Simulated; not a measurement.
Runs of the program on ScF3. Symmetry: Pm-3m, No. 221, cubic system. Conventional cell: a = 4.012 Å, b = 4.012 Å, c = 4.012 Å, α = 90.00°, β = 90.00°, γ = 90.00°. Sc (site symmetry m-3m) has 6 F at 2.01 Å as nearest neighbours. Around F (site symmetry 4/mmm) lie 2 Sc at 2.01 Å.

| task | level | potentials or basis | U | cell | cutoff (eV) | points for each segment of the path | hubbard projectors | double counting | gap on the mesh (eV) | pressure (GPa) | relaxed volume (Å³/atom) |
| --- | --- | --- | --- | --- | --- | --- | --- | --- | --- | --- | --- |
| band structure | r2SCAN+U | built-in PAW | Sc d U = 4.5 eV | as given | 500 | 14 | ortho-atomic (the default) | fll (the default) | (a) | 5.0 | - |
| band structure | PBEsol+U | built-in PAW | Sc d U = 4 eV | as given | 420 | 14 | ortho-atomic (the default) | fll (the default) | 7.29 | 3.7 | - |
| relaxation of cell and atoms | PBEsol+D3(BJ) | built-in PAW | - | relaxed | 420 | - | - | - | (b) | 0.0 | 16.11 |
| relaxation of cell and atoms | LDA | built-in PAW | - | relaxed | 420 | - | - | - | 6.39 | 0.0 | 15.68 |

Alike in all rows: no spin polarisation; k mesh 7 × 7 × 7; smearing fermi-dirac 0.05 eV.

Problem. Fill in the values left out.

Solution. (a) 8.27; (b) 6.34.

Caveats: the PAW data sets come from PBE, with cores solved anew for the run's functional, which leaves a small shift of forces and pressure; the plane-wave basis is chosen anew once the cell has moved, so the energies of steps on either side of that aren't comparable (some runs); odd divisions of the mesh miss points on the zone boundary, where band edges often lie, so the gap on the mesh can be too wide (some runs).

A k mesh can miss the band edges.

Not every run made on this cell is shown here.

Wall time of the runs with 4 atoms in the input: PBEsol+D3(BJ) cell relaxation, 3.1 s on 2 threads; r2SCAN+U band structure, 8.1 s on 2 threads; PBEsol+U band structure, 8.2 s on one thread; LDA cell relaxation, 8.3 s on 2 threads. They ran on various Arm Neoverse and Intel Xeon processors. Launch command of the longest: `dft run input.yaml --threads 2 --pin off --max-ram 5632MiB --backend cpu --events-out ev --progress --plain --runs-dir out`. This isn't a like-for-like benchmark. The hosts were shared, and the program was a development build.
